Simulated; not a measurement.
## InTe under changes of volume

One of the cells (29.218 Å³/atom); the others are scaled copies at fixed shape and fractional positions:

```
Te In
1.0
     0.00000    3.08000    3.08000
     3.08000    0.00000    3.08000
     3.08000    3.08000    0.00000
Te In
1 1
Direct
  0.50000 0.50000 0.50000
  0.00000 0.00000 0.00000
```

- Program: an electronic-structure code
- Functional: PBE
- Potentials or basis: built-in PAW
- Cutoff: 420 eV (not typed: the program's choice for these potentials)
- k mesh: 8 × 8 × 8
- Occupations: fermi-dirac, width 0.05 eV
- Spin: no spin polarisation

```tsv
volume (Å³/atom)	energy over the lowest point (meV/atom)	pressure (GPa)
27.465	69.96	6.9
28.049	47.57	5.4
28.634	30.18	4.2
29.218	17.17	3.0
29.802	8.06	2.0
30.387	?	?
30.971	0.00	0.3
```

What does the run at 30.387 Å³/atom give?

Energy over the lowest point 2.46 meV/atom; pressure 1.1 GPa.

Worked out: A Birch-Murnaghan fit of order 3 (a polynomial in V^(-2/3)) to the other rows has its minimum at 31.20 Å³/atom, just outside them, with B0 = V·E''(V) = 39 GPa and B' = 5.2. It gives 2.48 meV/atom at 30.387 Å³/atom, against the run's 2.46, and -dE/dV = 1.1 GPa, against 1.1.

Energies are extrapolated to zero smearing.

Timing: 7 timed runs behind this (PBE single point; inputs of 2 atoms) took 1.9 to 2.7 s of wall time each (median 2.1 s), on one thread of Intel Xeon at 2.3 GHz. Launch command: `dft run input.yaml --threads 1 --pin off --max-ram 3584MiB --backend cpu --events-out ev --progress --plain --runs-dir out`. The hosts were shared, and the program was a development build.
